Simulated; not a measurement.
The system is HgS.

```
CELL_PARAMETERS angstrom
0.00000 2.79076 2.79076
2.79076 0.00000 2.79076
2.79076 2.79076 0.00000
ATOMIC_POSITIONS crystal
Hg 0.00000 0.00000 0.00000
S 0.50000 0.50000 0.50000
```

Measurements of this composition are mostly on another form, of space group No. 152.

| Property | Result |
| --- | --- |
| Program | unnamed code |
| Task | relaxation of cell and atoms |
| Functional | BLYP |
| Potentials or basis | built-in PAW |
| Cutoff | 420 eV (not typed: the program's choice for these potentials) |
| k mesh | 8 × 8 × 8 |
| Occupations | fermi-dirac, width 0.05 eV |
| Spin | no spin polarisation |

At the start: volume 21.74 Å³/atom.

**Question.** How do energy, volume and symmetry change on relaxing?

**Answer.** It ends after 5 steps and the volume is 23.45 Å³/atom (+7.9 %); space group Fm-3m (No. 225, to 0.05 Å).

The path:
| step | energy change (eV) | largest force (eV/Å) | volume (Å³) |
| --- | --- | --- | --- |
| 1 | 0.0000 | 0.0000 | 43.47 |
| 2 | -0.0354 | 0.0000 | 48.78 |
| 3 | -0.0464 | 0.0000 | 47.20 |
| 4 | -0.0468 | 0.0000 | 46.89 |
| 5 | -0.0474 | 0.0000 | 46.89 |

Final structure:
```cif
data_structure
_symmetry_space_group_name_H-M 'P 1'
_symmetry_Int_Tables_number 1
_cell_length_a 4.0477
_cell_length_b 4.0477
_cell_length_c 4.0477
_cell_angle_alpha 60.000
_cell_angle_beta 60.000
_cell_angle_gamma 60.000
_cell_volume 46.89
loop_
_atom_site_label
_atom_site_type_symbol
_atom_site_fract_x
_atom_site_fract_y
_atom_site_fract_z
_atom_site_occupancy
Hg1 Hg 0.00000 0.00000 0.00000 1
S1 S 0.50000 0.50000 0.50000 1
```

Caveat: the plane-wave basis is chosen anew once the cell has moved, so the energies of steps on either side of that aren't comparable; the PAW data sets come from PBE, with cores solved anew for the run's functional, which leaves a small shift of forces and pressure.

Time and hardware: the BLYP cell relaxation behind this (2 atoms in its input) took 1.8 s of wall time on 2 threads of Intel Xeon Platinum 8581C (Emerald Rapids), with a peak memory of 0.39 GiB. Command: `dft run input.yaml --threads 2 --pin off --max-ram 5120MiB --backend cpu --events-out ev --progress --plain --runs-dir out`. The host was shared, and the program was a development build.
